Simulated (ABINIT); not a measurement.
Crystal: HgS.

```xyz
2
Lattice="0.0000 2.9259 2.9259 2.9259 0.0000 2.9259 2.9259 2.9259 0.0000" Properties=species:S:1:pos:R:3 pbc="T T T"
Hg    0.0000    0.0000    0.0000
S     4.3888    4.3888    4.3888
```

Measurements of this composition are mostly on another form, of space group No. 152.

Program: ABINIT 10.8.3 (patched build). Alike in all runs: task single point; level HSE06; potentials or basis SPMS NC PBE v1.0; no spin polarisation; cell as given; k mesh 3 × 3 × 3; cutoff (eV) 599; smearing fermi-dirac 0.05 eV; the mesh is coarse, so values aren't converged.

Problem. Order these runs on this cell by their pressure, lowest first.
A. share of exact exchange 0.25
B. share of exact exchange 0.05
C. share of exact exchange 0.5

Solution. C (-0.3 GPa), A (2.3 GPa), B (4.7 GPa).

Caveats: all runs use coarse meshes; Libxc's HSE differs a little from that of other programs; the potentials were made for another functional, which shifts forces and pressure.

Runs at the PBE level aren't shown here.

Timing: 3 timed runs behind this (HSE06 single point; inputs of 2 atoms) needed 85 s to 3.3 min of wall time each, on 4 MPI ranks of Arm Neoverse V2. Launch command: `mpirun --bind-to none -np 4 abinit run.abi > log 2>&1`. The hosts were shared with other jobs.
